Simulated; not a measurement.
## SrPb3: strain and displacement

```yaml
crystal:
  lattice:
    - [4.95500, 0.00000, 0.00000]
    - [0.00000, 4.95500, 0.00000]
    - [0.00000, 0.00000, 5.02500]
  atoms:
    - { symbol: Sr, position: [0.00000, 0.00000, 0.00000] }
    - { symbol: Pb, position: [0.50000, 0.50000, 0.00000] }
    - { symbol: Pb, position: [0.00000, 0.50000, 0.50000] }
    - { symbol: Pb, position: [0.50000, 0.00000, 0.50000] }
```

Atoms are numbered in the order listed.

Conventional cell: a = 4.955 Å, b = 4.955 Å, c = 5.025 Å, α = 90.00°, β = 90.00°, γ = 90.00°. Around Sr (atom 1) lie 12 Pb at 3.50 to 3.53 Å. Pb (atom 2) has 4 Sr at 3.50 Å and 8 Pb at 3.53 Å as nearest neighbours. Pb (atom 3) is surrounded by 8 Pb at 3.50 to 3.53 Å and 4 Sr at 3.53 Å.

The cell is COD entry 1523141, as deposited and not checked against the literature; nothing was relaxed. It is an old determination, and later ones may differ.

No spin–orbit coupling, which matters for the heavy atoms here.

Theory: DFT, LDA, all-electron PAW with datasets made for the crystal, scalar-relativistic.

Settings: a Γ-centred 7×7×7 k mesh, Fermi–Dirac smearing of 0.03 eV, cutoff 260 eV (chosen by the program for this cell), no spin polarisation.

The unchanged cell is at -2.45 GPa.

In a metal, stresses and small energies carry noise from the k mesh.

x, y and z are the Cartesian axes of the cell as listed; fractional coordinates follow a strain, and an engineering shear is twice the off-diagonal strain component.

With equal xy, yz and zx engineering shear strains of -2 %: energy change +2 meV/atom; stress change (xx, yy, zz, yz, xz, xy) 0.05, 0.05, 0.08, 0.26, 0.26, 0.34 GPa, compression positive.

Task: With this change (equal xy, yz and zx engineering shear strains of -1 %), what becomes of the energy and stress?

Result: Energy change under 1 meV/atom; stress change (xx, yy, zz, yz, xz, xy) 0.01, 0.01, 0.03, 0.13, 0.13, 0.18 GPa, compression positive.

With equal xy, yz and zx engineering shear strains of +1 %: energy change under 1 meV/atom; stress change (xx, yy, zz, yz, xz, xy) 0.01, 0.01, 0.03, -0.14, -0.14, -0.19 GPa, compression positive.

Task: With this change (equal xy, yz and zx engineering shear strains of +2 %), what becomes of the energy and stress?

Result: Energy change +2 meV/atom; stress change (xx, yy, zz, yz, xz, xy) 0.04, 0.04, 0.08, -0.30, -0.30, -0.38 GPa, compression positive.

Time and hardware: 5 timed runs behind this (inputs of 4 atoms) took 48 to 55 s of wall time each (median 54 s), on one thread of Arm Neoverse V1. Launch command: `dft run input.yaml --threads 1 --pin off --max-ram 4096MiB --backend cpu --events-out ev --progress --plain --runs-dir out`. The hosts were shared, and the program was a development build.
